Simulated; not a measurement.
Structure from Materials Project entry mp-1018040 (possibly hypothetical), not relaxed further. The listed cell was then made from it by scaling, straining or moving an atom.

MgSe: DFT, PBE, all-electron LAPW, scalar-relativistic. What sets it apart from a plain run of this crystal: zz strain of -1 %.

Command: `dft run input.yaml --threads 1 --pin off --max-ram 6144MiB --backend cpu --events-out ev --progress --plain --runs-dir out` The run took 60 s on 1 thread of Arm Neoverse V1, on a shared host, peak memory 0.37 GiB.

```yaml
crystal:
  lattice:
    - [4.2214672133, 0.0, 0.0]
    - [-2.1107336067, 3.655897848, 0.0]
    - [0.0, 0.0, 6.7485506517]
  atoms:
    - { symbol: Mg, position: [0.6666666667, 0.3333333333, 0.49831224] }
    - { symbol: Mg, position: [0.3333333333, 0.6666666667, 0.99831224] }
    - { symbol: Se, position: [0.6666666667, 0.3333333333, 0.87668776] }
    - { symbol: Se, position: [0.3333333333, 0.6666666667, 0.37668776] }
kpoints:
  mp_grid: { grid: [7, 7, 4] }
  band_path:
    path:
      - [0.0, 0.0, 0.0]
      - [0.5, 0.0, 0.0]
      - [0.3333333333, 0.3333333333, 0.0]
      - [0.0, 0.0, 0.0]
      - [0.0, 0.0, 0.5]
      - [0.5, 0.0, 0.5]
      - [0.3333333333, 0.3333333333, 0.5]
      - [0.0, 0.0, 0.5]
      - [0.5, 0.0, 0.5]
    npoints: 5
scf:
  occupations: { method: fermi_dirac, width: 0.01 }
hamiltonian:
  xc: pbe
  pseudopotentials: { kind: all_electron, lapw: { basis_error: 0.0005 } }
output:
  forces: true
  stress: true
  eigenvalues: true
```

Output (standing set-up lines are left out):

```
LAPW: plane waves up to 8.122 Å⁻¹, error target 5.0e-4 eV per atom; small_component_spin mean_spin; Mg in spheres of 1.210 Å, 10 of its electrons in bands, Dirac shells []; Se in spheres of 1.343 Å, 24 of its electrons in bands, Dirac shells []
Crystal: 4 atoms, lattice volume = 104.152 Å³
Basis set: ecut = 251.32314927338308 eV, 965 PW (Γ), exchange–correlation at level 2
SCF iter   1: F=—  HF=-143159.792057 eV  |F-HF|=—  |Δ(HF+E_count)|=         —  Δρ=3.19e-2  dr2=2.14e0  ethr=3.15e-3  ⟨swp⟩=2.0  Hψ=6369  notcnv=0
preconditioner: auto → Resta (q_TF=auto, 2.541 Å⁻¹)  ε∞=2.8  [insulator: Δε(μ)=3.194 eV  Ē_g=10.870 eV  σ=0.010 eV  W_gap=1.00  n_scr=34 (ndim 8)  ℏωp=14.6 eV  f_vac=0.090  D(μ)=0.00/eV (n_scr^D=0)  ε∞_Penn≈2.8]
SCF iter   2: F=—  HF=-143159.160844 eV  |F-HF|=—  |Δ(HF+E_count)|=   6.31e-1  Δρ=1.56e-2  dr2=4.92e-1  ethr=3.15e-3  ⟨swp⟩=2.0  Hψ=3000  notcnv=0
SCF iter   3: F=—  HF=-143159.108268 eV  |F-HF|=—  |Δ(HF+E_count)|=   5.26e-2  Δρ=5.73e-3  dr2=6.71e-2  ethr=7.24e-4  ⟨swp⟩=2.0  Hψ=2991  notcnv=0
iter 4 solved again at ethr=2.02e-6 eV; its pass at ethr=9.87e-5 eV (dr2=1.37e-3 eV) is discarded
SCF iter   4: F=—  HF=-143159.123939 eV  |F-HF|=—  |Δ(HF+E_count)|=         —  Δρ=1.14e-3  dr2=1.38e-3  ethr=2.02e-6  ⟨swp⟩=2.0  Hψ=5171  notcnv=0
the basis was enlarged: its passes take 489.3 KiB over the memory plan, 1 of 1 planned eigensolver slots
SCF iter   5: F=—  HF=-143159.121172 eV  |F-HF|=—  |Δ(HF+E_count)|=   2.77e-3  Δρ=4.27e-4  dr2=2.68e-4  ethr=2.02e-6  ⟨swp⟩=3.0  Hψ=3154  notcnv=0
SCF iter   6: F=—  HF=-143159.121801 eV  |F-HF|=—  |Δ(HF+E_count)|=   6.30e-4  Δρ=1.36e-4  dr2=3.54e-5  ethr=3.94e-7  ⟨swp⟩=3.0  Hψ=3169  notcnv=0
SCF iter   7: F=—  HF=-143159.121893 eV  |F-HF|=—  |Δ(HF+E_count)|=   9.18e-5  Δρ=4.74e-5  dr2=4.91e-6  ethr=5.21e-8  ⟨swp⟩=3.0  Hψ=3089  notcnv=0
SCF iter   8: F=-143159.121905 eV  HF=-143159.121905 eV  |F-HF|=3.28e-7  |Δ(HF+E_count)|=   1.16e-5  Δρ=8.86e-6  dr2=9.60e-8  ethr=7.22e-9  ⟨swp⟩=3.0  Hψ=3028  notcnv=0
SCF 1 converged in 8 iterations: F = -143159.121905 eV  dr2 = 9.60e-8
NSCF: frozen V_eff on 41 k-points
SCF converged after 8 iterations
Free energy (F): -143159.121905 eV
Harris-Foulkes:  -143159.121905 eV  (|F-HF|=3.28e-7)
Internal energy: -143159.121905 eV  (E = F + TS)
E sigma→0 (E₀):  -143159.121905 eV
Fermi energy:    5.841499 eV
--- Per-component energies (eV) ---
  E_band       = -4029.262784
  E_kinetic    = 146310.657956
  E_xc         = -5689.749178
  E_electrostatic = -283780.030684  (all electrons and nuclei)
  E_smearing   = -0.000000  (= −TS)
  E_closure    = 0.000000  (closes the sum)
  E_atoms      = -143144.122874  (free atoms, spherical and without spin; not in F)
  Σ components = -143159.121905   (vs F -143159.121905, Δ=0.00e0)
  Basis errors (estimates in eV, not in F): energy 2.3e-4 per atom: plane waves 2.1e-4 (1.3e-4 summed), levels above the bands 7.9e-250, relativity 5.2e-8, radial functions 1.9e-5, core shells 1.8e-11; eigenvalues (radial functions only) 7.1e-7; not estimated: angular momenta, meshes, grids; target (lapw.basis_error) 5.0e-4; muffin-tin radii Mg 1.210 Å, Se 1.343 Å
--- Forces (eV/Å), atoms counted from 1 ---
  atom   1  Mg    -0.00000000     0.00000000    -0.08756230
  atom   2  Mg    -0.00000000    -0.00000000    -0.08756230
  atom   3  Se     0.00000000     0.00000000     0.08748089
  atom   4  Se     0.00000000    -0.00000000     0.08748089
  max |Σ_I F_I| component: 1.63e-4 eV/Å
--- Stress (GPa, compression-positive) ---
        1.352180       0.000000       0.000000
        0.000000       1.352180       0.000000
        0.000000       0.000000       2.209410
  P = ⅓ Tr σ = 1.6379 GPa (16.379 kbar)
--- Band table (eV; the first three rows and the last of 24) ---
  k-point 0: bands = ["-201.4103", "-201.4103", "-140.8777", "-140.8777", "-140.8777", "-140.8777", "-140.8760", "-140.8760", "-69.9398", "-69.9397", "-41.1001", "-41.1001", "-41.1000", "-41.1000", "-41.0992", "-41.0988", "-41.0951", "-41.0951", "-41.0950", "-41.0950", "-36.6984", "-36.6965", "-36.6959", "-36.6959", "-36.6956", "-36.6956", "-7.2273", "-6.6168", "1.1988", "3.9479", "3.9479", "4.4084", "4.4084", "4.4970", "7.1860", "8.3910", "11.2702", "11.2702", "11.9719", "12.3268", "12.3268"]
  k-point 1: bands = ["-201.4103", "-201.4103", "-140.8777", "-140.8777", "-140.8777", "-140.8777", "-140.8760", "-140.8760", "-69.9398", "-69.9397", "-41.1001", "-41.1001", "-41.1000", "-41.1000", "-41.0991", "-41.0988", "-41.0951", "-41.0951", "-41.0950", "-41.0950", "-36.6981", "-36.6968", "-36.6959", "-36.6959", "-36.6956", "-36.6956", "-7.1478", "-6.7179", "1.5414", "3.6978", "4.0108", "4.0108", "4.3361", "4.3361", "7.9557", "8.5373", "11.2555", "11.2555", "11.5608", "11.9599", "11.9599"]
  k-point 2: bands = ["-201.4103", "-201.4103", "-140.8777", "-140.8777", "-140.8777", "-140.8777", "-140.8760", "-140.8760", "-69.9397", "-69.9397", "-41.1001", "-41.1001", "-41.1001", "-41.1001", "-41.0990", "-41.0990", "-41.0950", "-41.0950", "-41.0950", "-41.0950", "-36.6975", "-36.6975", "-36.6957", "-36.6957", "-36.6957", "-36.6957", "-6.9435", "-6.9435", "2.4650", "2.4650", "4.1687", "4.1687", "4.1687", "4.1687", "8.6824", "8.6824", "11.4585", "11.4585", "11.4585", "11.4585", "11.5350"]
  k-point 23: bands = ["-201.4103", "-201.4103", "-140.8777", "-140.8777", "-140.8777", "-140.8777", "-140.8760", "-140.8760", "-69.9397", "-69.9397", "-41.0999", "-41.0999", "-41.0998", "-41.0998", "-41.0989", "-41.0989", "-41.0951", "-41.0951", "-41.0950", "-41.0950", "-36.6977", "-36.6977", "-36.6965", "-36.6965", "-36.6963", "-36.6963", "-6.5312", "-6.5312", "1.5636", "1.5636", "2.6529", "2.6529", "3.9067", "3.9067", "9.4678", "9.4678", "10.6637", "10.6637", "12.0559", "12.0559", "12.9062"]
```
